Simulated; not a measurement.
## HfSeS: the effect of functional

The system is HfSeS, a slab with vacuum.

```xyz
6
Lattice="3.7020 0.0000 0.0000 -1.8510 3.2061 0.0000 0.0000 0.0000 24.2557" Properties=species:S:1:pos:R:3 pbc="T T T"
S     0.0000    2.1374    7.5000
Hf    1.8510    1.0687    8.8743
Se    0.0000    0.0000   10.4725
S     0.0000    2.1374   13.7832
Hf    1.8510    1.0687   15.1575
Se    0.0000    0.0000   16.7557
```

Alike in all runs:

* Program: an electronic-structure code
* Task: single point
* Potentials or basis: all-electron LAPW, scalar-relativistic
* Basis error allowed: 0.002 eV/atom
* k mesh: 8 × 8 × 1
* Occupations: fermi-dirac, width 0.05 eV
* Spin: no spin polarisation

```csv
functional,cutoff,gap on the mesh (eV),largest force (eV/Å),work function (eV)
PBE,255 eV (chosen from the basis error),0.83,0.36,5.40
LDA,256 eV (chosen from the basis error),?,?,?
PBEsol,256 eV (chosen from the basis error),0.76,0.08,5.45
```

Question: What does the run with functional LDA give?

Answer: gap on the mesh 0.70 eV; largest force 0.33 eV/Å; work function 5.65 eV.

Caveats: spin-orbit coupling is left out, which moves the levels of the heavy elements.

A k mesh can miss the band edges.

Wall-clock times with 6 atoms in the input: LDA single point, 36 s; PBEsol single point, 37 s; PBE single point, 41 s. They ran on 8 threads of Intel Xeon at 2.5 GHz (Skylake/Cascade Lake). This isn't a like-for-like benchmark. The hosts were shared, and the program was a development build.
